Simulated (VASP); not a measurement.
Crystal: WN2.

```xyz
3
Lattice="2.9164 0.0000 0.0000 -1.4582 2.5257 0.0000 0.0000 0.0000 3.9011" Properties=species:S:1:pos:R:3 pbc="T T T"
W     1.4582    0.8419    1.9506
N     0.0000    0.0000    0.7090
N     0.0000    0.0000    3.1921
```

The cell comes from a database or a generator and needn't be the stable form of this composition.

* Program: VASP 6.6.1
* Task: single point
* Functional: PBE
* Potentials or basis: VASP PAW PBE potentials, release 64 (W_sv, N)
* Cutoff: 520 eV
* k mesh: 10 × 10 × 7
* Occupations: fermi-dirac, width 0.05 eV
* Spin: no spin polarisation

On this cell: pressure 4.7 GPa; largest force 0.094 eV/Å; band gap on the k mesh 1.57 eV, direct.

The same run follows on a disturbed copy (atoms moved at random, drawn with an rms of 0.05 Å):

```
CELL_PARAMETERS angstrom
2.91641 0.00000 0.00000
-1.45821 2.52569 0.00000
0.00000 0.00000 3.90111
ATOMIC_POSITIONS crystal
W 0.64538 0.33348 0.49863
N 0.99869 0.99483 0.18541
N 0.00708 0.01748 0.82369
```

Task: What does the disturbed cell give?

Result: The energy moves by +28.2 meV/atom; pressure 5.5 GPa; largest force 2.067 eV/Å; band gap on the k mesh 1.19 eV, indirect (least direct gap 1.36 eV).

Forces in eV/Å, atoms in the order of the input:
```
W    1.699  0.387  1.113
N   -0.924  0.348 -0.568
N   -0.775 -0.735 -0.545
```

Stress tensor (GPa, compression positive):
```
 4.99  1.88  0.42
 1.88  4.46 -2.86
 0.42 -2.86  7.11
```

Caveats: spin-orbit coupling is left out, which moves the levels of the heavy elements; an odd mesh through Γ misses points on the zone boundary, where band edges often lie.

Of two timed runs behind this (PBE single point; inputs of 3 atoms), the shorter took 37 s of wall time and the longer 3.5 min, on one MPI rank of Intel Xeon Platinum 8375C (Ice Lake). Launch command: `mpirun -np 1 vasp_std > vasp.out`. The hosts were shared with other jobs, which can slow a run.
